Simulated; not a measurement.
# HgI: stiffness from a series of strains

```yaml
crystal:
  lattice:
    - [-2.46000, 2.46000, 5.80500]
    - [2.46000, -2.46000, 5.80500]
    - [2.46000, 2.46000, -5.80500]
  atoms:
    - { symbol: Hg, position: [0.11600, 0.11600, 0.00000] }
    - { symbol: Hg, position: [0.88400, 0.88400, 0.00000] }
    - { symbol: I, position: [0.34700, 0.34700, 0.00000] }
    - { symbol: I, position: [0.65300, 0.65300, 0.00000] }
```

Atoms are numbered in the order listed.

Conventional cell: a = 4.920 Å, b = 4.920 Å, c = 11.610 Å, α = 90.00°, β = 90.00°, γ = 90.00°. Hg (atom 1) has 1 I at 2.68 Å and 1 Hg at 2.69 Å as nearest neighbours. I (atom 3) has 1 Hg at 2.68 Å as nearest neighbours.

The cell is COD entry 1011078, as deposited and not checked against the literature; nothing was relaxed. It is an old determination, and later ones may differ.

Spin–orbit coupling is left out, though it moves levels of the heavy atoms by tenths of an eV or more.

The calculation used DFT, LDA, all-electron LAPW, scalar-relativistic.

Sampling and basis: a Γ-centred 8×8×8 k mesh, Fermi–Dirac smearing of 0.02 eV, basis error target 0.5 meV/atom, no spin polarisation.

The strain is applied along the Cartesian axes of the cell as listed (the other components stay zero). Fractional coordinates are held (clamped ions).

σ is the change of stress from the unstrained cell, whose pressure is -1.48 GPa (positive in compression); in σ tension is positive, so slopes are stress–strain coefficients at that pressure.

Only quantities that a quadratic follows smoothly over the whole series are listed; rougher ones are left out.

```
    εzz  σzz (GPa)  σxx (GPa)
-0.0200      -3.75      -0.33
-0.0100      -1.74      -0.16
 0.0000       0.00       0.00
 0.0200       2.80       0.32
```

Task: Fit the series and read off the stiffness at zero strain.

Result: Least-squares fits y = p0 + p1 x + p2 x² to the rows give σzz (GPa): p1 = 164, p2 = -1200; σxx (GPa): p1 = 16.2, p2 = -16. So C33 = 164 GPa and C13 = 16 GPa, for these axes.

Task: One run, at εzz = 0.0100, is withheld. Predict its row.

Result: The fits give 1.52, 0.16; the run gave 1.51, 0.16.

Timing: 5 timed runs behind this (inputs of 4 atoms) needed 2 to 6.7 min of wall time each (median 2.1 min), on one thread of Arm Neoverse V1 or Intel Xeon 6975P-C (Granite Rapids). Launch command: `dft run input.yaml --threads 1 --pin off --max-ram 4096MiB --backend cpu --events-out ev --progress --plain --runs-dir out`. The hosts were shared, and the program was a development build.
